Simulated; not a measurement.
The system is LiH.

```
Li H
1.0
     0.00000    2.03675    2.03675
     2.03675    0.00000    2.03675
     2.03675    2.03675    0.00000
Li H
1 1
Direct
  0.00000 0.00000 0.00000
  0.50000 0.50000 0.50000
```

Base run:

```yaml
Program: an electronic-structure code
Functional: PBEsol
Potentials_or_basis: all-electron LAPW, scalar-relativistic
Cutoff: 175 eV
Density_cutoff: 699 eV
Basis_error_allowed: 0.001 eV/atom
k_mesh: 11 × 11 × 11
Occupations: fermi-dirac, width 0.05 eV
Spin: no spin polarisation
```

Its results: band gap on the k mesh 2.98 eV, direct; pressure -2.3 GPa.

**Question.** After a change of settings the same cell gave: band gap on the k mesh 2.85 eV, direct; pressure -4.1 GPa. Which change was it?
A. functional from PBEsol to PBE
B. functional from PBEsol to r2SCAN
C. functional from PBEsol to LDA

**Answer.** C.

LDA binds more tightly than PBEsol, so the same cell stands under less pressure.

Caveats: the mesh misses the band edges, which the band path finds closer together.

Not every run made on this cell is shown here.

Wall times with 2 atoms in the input: PBE single point, 0.72 s; LDA band structure, 2.5 s; PBEsol band structure, 2.6 s; r2SCAN band structure, 3.4 s. They ran on one thread of AMD EPYC 9R45 (Zen 5) or Arm Neoverse V1. Each time covers all that its run computed. The hosts were shared, so the times are rough. The program was a development build.
